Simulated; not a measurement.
# Quadrupolar parameters in Sr2P7Br

The cell is a Materials Project structure (computed, not necessarily an observed phase), taken as it stands.

Space group P2_13 (No. 198); a = 9.8898 Å.

```
site  Wyckoff  site symmetry       x       y       z
 Sr1       4a            .3.  0.6475  0.1475  0.3525
 Sr5       4a            .3.  0.9134  0.4134  0.0866
  P9       4a            .3.  0.4632  0.9632  0.5368
 P13      12b              1  0.2180  0.9441  0.1194
 P25      12b              1  0.2017  0.8872  0.7308
  Br       4a            .3.  0.0967  0.5967  0.9033
```

One atom of each set is listed.

Method: Kohn–Sham DFT, PBE, plane waves and PAW, scalar-relativistic, 420 eV cutoff, Γ-centred 3×3×3 k-points, Fermi–Dirac smearing 0.05 eV.

Conventions: |V_zz| ≥ |V_yy| ≥ |V_xx|, η = (V_xx − V_yy)/V_zz, C_Q = eQV_zz/h. ν_Q = 3|C_Q|/[2I(2I − 1)].

Sr-87: I = 9/2, Q = 305.0 mb; Br-81: I = 3/2, Q = 257.9 mb. Q values from Pyykkö, Mol. Phys. 116, 1328 (2018).

```csv
site,atoms,first shell,C_Q (MHz),η,ν_Q (MHz)
Sr1,4,"7 P at 3.16–3.67 Å, 3 Br at 3.53 Å",-32.4,0.00,1.35
Sr5,4,"1 Br at 3.14 Å, 12 P at 3.14–3.40 Å",-13.1,0.00,0.546
Br,4,4 Sr at 3.14–3.53 Å,-28.2,0.00,14.1
```

An axis of threefold or higher order runs through Sr1, Sr5 and Br, so V_zz lies along it and η is zero.

P has no stable isotope with a ground-state quadrupole moment in the table, so these sites are left out.

The largest force is 0.3 eV/Å, so the atoms aren't at the calculated equilibrium and relaxing them would move these values. Without spin–orbit coupling (the program notes it for Sr) the gradients can shift by some per cent, and by up to a factor of two, as the program warns.

Time and hardware: the run behind this (40 atoms in its input) took 3.1 min of wall time on one thread of Arm Neoverse V1. Launch command: `dft run input.yaml --threads 1 --pin off --max-ram 2560MiB --backend cpu --events-out ev --progress --plain --runs-dir out`. The host was shared, and the program was a development build.
